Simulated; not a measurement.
## MgCu$_{2}$: checking dH/dP = V

Computed with an electronic-structure code, DFT r2SCAN, scalar-relativistic, plane waves, PAW. (500 eV cutoff, 10×10×10 k-mesh, Gaussian smearing of 0.10 eV, no spin polarisation)

Reference structure (relaxed):

```
CELL_PARAMETERS angstrom
0.00000 3.47912 3.47912
3.47912 0.00000 3.47912
3.47912 3.47912 0.00000
ATOMIC_POSITIONS crystal
Mg 0.00000 0.00000 0.00000
Mg 0.25000 0.25000 0.25000
Cu 0.62500 0.62500 0.62500
Cu 0.12500 0.62500 0.62500
Cu 0.62500 0.62500 0.12500
Cu 0.62500 0.12500 0.62500
```

Cell and atoms were relaxed at each target pressure within the start's symmetry (Fd-3m), at zero temperature; other phases can be more stable under pressure. H = E + PV with P the target; E is the free energy at the smearing used, whose derivative the pressure is, per atom and counted from zero pressure.

| P (GPa) | V (Å³/atom) | E − E0 (meV) | H − H0 (meV) |
| --- | --- | --- | --- |
| 0 | 14.037 | 0.0 | 0.0 |
| 1 | 13.905 | 0.4 | 87.2 |
| 4 | 13.548 | 6.0 | 344.2 |
| 12 | 12.790 | 43.0 | 1000.9 |
| 25 | 11.906 | 143.0 | 2000.7 |
| 50 | 10.788 | 397.9 | 3764.5 |
| 90 | 9.687 | 867.6 | 6309.1 |

**Question.** Thermodynamics gives dH/dP = V along a relaxed path. Integrate V over P by the trapezoid rule and compare with the computed enthalpies.

**Answer.** With 1 eV/Å³ = 160.22 GPa, each step adds the mean volume times ΔP / 160.22:
```csv
P (GPa),∫V dP (meV),H − H0 (meV),difference (meV)
1,87.2,87.2,0.0
4,344.2,344.2,0.0
12,1001.8,1000.9,0.9
25,2003.7,2000.7,3.0
50,3774.2,3764.5,9.7
90,6330.1,6309.1,21.0
```

V(P) curves upward, so the trapezoid rule runs high; integrating a smooth curve through the same points (P as a polynomial of degree 4 in ln V) puts that excess at about 21.4 meV at 90 GPa, against the 21.0 meV found.

**Question.** At 90 GPa, how much of the enthalpy change is stored energy and how much is the PV term?

**Answer.** E rises by 868 meV/atom and PV is 90 × 9.687 / 160.22 = 5442 meV/atom, so PV makes 86 % of ΔH. So between rival structures at high pressure a small difference in volume can outweigh the difference in energy: 1 % of this volume is worth 54.4 meV/atom at this pressure.

**Question.** What bulk modulus do the lowest pressures give?

**Answer.** From the pressures that the runs reached, -0.99 GPa (14.180 Å³) and 1.04 GPa (13.905 Å³), B = −ΔP/Δln V = 2.03 / 0.0196 = 104 GPa, a mean over that range.

Run times: 8 of the runs behind this (inputs of 6 atoms) took 64 s to 2.2 min of wall time each (median 1.8 min), on one thread of Arm Neoverse V1 or Arm Neoverse V2. For example: r2SCAN cell relaxation, 2.1 min. Launch command: `dft run input.yaml --threads 1 --pin off --max-ram 2560MiB --backend cpu --events-out ev --progress --plain --runs-dir out`. The hosts were shared, and the program was a development build.
